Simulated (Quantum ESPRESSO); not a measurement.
## CuO under changes of volume

One of the cells (10.729 Å³/atom); the others are scaled copies at fixed shape and fractional positions:

```
CELL_PARAMETERS angstrom
2.87950 0.00000 0.00000
0.03907 2.87928 0.00000
0.01750 0.01724 5.17634
ATOMIC_POSITIONS crystal
Cu 0.00000 0.50000 0.00000
Cu 0.50000 0.00000 0.50000
O 0.99842 0.00167 0.74989
O 0.00158 0.99833 0.25011
```

The cell comes from a database or a generator and needn't be the stable form of this composition.

* Program: Quantum ESPRESSO 7.5
* Functional: PBEsol
* Potentials or basis: GBRV 1.5 PBEsol
* Cutoff: 762 eV
* Density cutoff: 6095 eV
* k mesh: 5 × 5 × 3
* Occupations: fermi-dirac, width 0.05 eV
* Spin: no spin polarisation

```csv
volume (Å³/atom),energy over the lowest point (meV/atom),pressure (GPa)
10.085,17.78,10.5
10.300,6.37,6.0
10.515,0.63,1.9
10.729,0.00,-1.7
10.944,3.90,-4.9
11.158,?,?
11.373,23.45,-10.3
```

Question: What does the run at 11.158 Å³/atom give?

Answer: Energy over the lowest point 11.87 meV/atom; pressure -7.8 GPa.

Worked out: A Birch-Murnaghan fit of order 3 (a polynomial in V^(-2/3)) to the other rows has its minimum at 10.65 Å³/atom with B0 = V·E''(V) = 175 GPa and B' = 4.5 at fixed shape and positions, which overstates the stiffness. It gives 11.83 meV/atom at 11.158 Å³/atom, against the run's 11.87, and -dE/dV = -7.3 GPa, against -7.8.

Energies are extrapolated to zero smearing.

Caveats: all runs use coarse meshes; the run has no spin polarisation.

Run times: 7 timed runs behind this (PBEsol single point; inputs of 4 atoms) took 55 s to 1.9 min of wall time each (median 68 s), on one thread of Intel Xeon Platinum 8259CL (Skylake/Cascade Lake). Launch command: `OMP_NUM_THREADS=1 pw.x -in pw.in > pw.out`. The hosts were shared, so the times are rough.
